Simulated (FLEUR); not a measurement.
**LiBr under changes of volume**

One of the cells (20.812 Å³/atom); the others are scaled copies at fixed shape and fractional positions:

```xyz
2
Lattice="0.0000 2.7506 2.7506 2.7506 0.0000 2.7506 2.7506 2.7506 0.0000" Properties=species:S:1:pos:R:3 pbc="T T T"
Br    2.7506    2.7506    2.7506
Li    0.0000    0.0000    0.0000
```

```yaml
Program: FLEUR MaX-R8.1 (later development tree)
Functional: PBE
Potentials_or_basis: all-electron
Basis: FLAPW
Kmax: 3.8 1/bohr
k_mesh: 8 × 8 × 8
Occupations: fermi-dirac, width 0.05 eV
Spin: no spin polarisation
```

| volume (Å³/atom) | energy over the lowest point (meV/atom) | gap on the mesh (eV) |
| --- | --- | --- |
| 19.563 | 7.91 | 5.22 |
| 19.979 | 3.64 | 5.12 |
| 20.395 | 1.06 | 5.03 |
| 20.812 | 0.00 | 4.94 |
| 21.228 | 0.30 | 4.85 |
| 21.644 | 1.83 | 4.77 |
| 22.060 | ? | ? |

Task: What does the run at 22.060 Å³/atom give?

Result: Energy over the lowest point 4.46 meV/atom; gap on the mesh 4.70 eV.

Worked out: A Birch-Murnaghan fit of order 3 (a polynomial in V^(-2/3)) to the other rows has its minimum at 20.92 Å³/atom with B0 = V·E''(V) = 26 GPa and B' = 4.4. It gives 4.46 meV/atom at 22.060 Å³/atom, against the run's 4.46. A straight line through the other rows of the gap, of slope -4.45 eV per unit of ln V (its deformation potential), extrapolates to 4.68 eV, against the run's 4.70.

Energies are extrapolated to zero smearing.

Spin-orbit coupling on Br is left out.

Run times: 7 timed runs behind this (PBE equation of state; inputs of 2 atoms) needed 19 to 23 s of wall time each (median 22 s), on one thread of Arm Neoverse V1. Launch command: `inpgen -f crystal.txt -profile fastHighL; fleur_MPI`. The hosts were shared with other jobs, which can slow a run.
